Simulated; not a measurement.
## Run record: relaxation of Li3Sb (Fm-3m)

The sound run that this one varies used PBEsol, PAW on the program's default frozen-core files (fitted under PBE), scalar-relativistic.

Command line:

```sh
dft run input.yaml --threads 2 --pin off --max-ram 6144MiB --backend cpu --events-out ev --progress --plain --runs-dir out
```

input.yaml:

```yaml
crystal:
  lattice:
    - [0.0, 3.2865, 3.2865]
    - [3.2865, 0.0, 3.2865]
    - [3.2865, 3.2865, 0.0]
  atoms:
    - { symbol: Li, position: [0.25, 0.25, 0.25] }
    - { symbol: Li, position: [0.75, 0.75, 0.75] }
    - { symbol: Li, position: [0.5, 0.5, 0.5] }
    - { symbol: Sb, position: [0.0, 0.0, 0.0] }
kpoints:
  mp_grid: { grid: [6, 6, 6] }
scf:
  occupations: { method: fixed }
  max_iter: 50
hamiltonian:
  xc: pbesol
  pseudopotentials: { kind: paw }
relax:
  f_tol: 0.002
  max_steps: 1
  cell: {}
output:
  forces: true
  stress: true
  write_density: true
  write_potential: true
  elf: true
  volumetric_format: npy
```

**Question.** Something in this input is wrong on purpose. What is it, and how does the run end?

**Answer.** Kind of fault: too few relaxation steps. Changed against the sound input: relax.max_steps = 1; scf.max_iter = 50. No converged result was reached.

The program printed:

```
Warning: RAYON_NUM_THREADS=2 ignored (pool sized by the plan → 2); use --threads N
Engine: dft, aarch64-unknown-linux-gnu
Pseudopotentials: kind: paw
Pseudopotential: Li, paw, valence charge 3, recommended cutoff 420 eV (normal), Li.paw
Pseudopotential: Sb, paw, valence charge 15, recommended cutoff 420 eV (normal), Sb.paw
Functional definition: PBEsol
  exchange = pbesol_x
  correlation = pbesol_c
Crystal: 4 atoms, lattice volume = 70.996 Å³
Basis set: ecut = 420 eV, 1411 PW (Γ), exchange–correlation on 64×64×64 points (8 copies of the dense FFT grid, shifted against one another)
Bands: 16, of which v1, the nominal top of the filled ones, is band 12 counted from 1 (11 counted from 0)
Symmetry: 48 space group operations
Space group: Fm-3m (ITA 225), of the structure as read, at distance tolerance 4.1e-5 Å
k-points: 16 of 216
[... 35 lines left out ...]
  E_vpaw       = -532.902382  (= ΣTr[D̂ρ^β])
  E_aug_tail   = 0.000036  (compensation charges beyond the density's cutoff)
  E_ewald      = -1584.217935
  E_core_change = 0.331857  (= ΣΔE_core)
  E_smearing   = -0.000000  (= −TS)
  E_closure    = -0.000000  (closes the sum)
  Σ components = -7019.684013   (vs F -7019.684013, Δ=0.00e0)
--- Forces (eV/Å), atoms counted from 1 ---
  atom   1  Li     0.00000000    -0.00000000     0.00000000
  atom   2  Li     0.00000000    -0.00000000    -0.00000000
  atom   3  Li     0.00000000     0.00000000     0.00000000
  atom   4  Sb    -0.00000000     0.00000000     0.00000000
  max |Σ_I F_I| component: 1.39e-17 eV/Å
--- Stress (GPa, compression-positive) ---
       -1.230013      -0.000000       0.000000
       -0.000000      -1.230013       0.000000
       -0.000000       0.000000      -1.230013
  P = ⅓ Tr σ = -1.2300 GPa (-12.300 kbar)
End of that report.
Error: variable-cell relaxation did not converge after 1 steps: max|allowed force component| = 9.25e-18 eV/Å (threshold 2.0e-3), largest principal stress residual = 1.23e0 GPa on the free part of the cell (threshold 5.0e-2). Raise `relax.max_steps` over both its present limit and 1, loosen the thresholds, or start from a cell closer to the target (`relax.cell.p_target` or `relax.cell.sigma_target`). Where this run's ...
```

Cost: the run behind this (4 atoms in its input) lasted 0.94 s of wall time on 2 threads of Arm Neoverse V1, with a peak memory of 0.32 GiB. The host was shared with other jobs. The program was a development build.
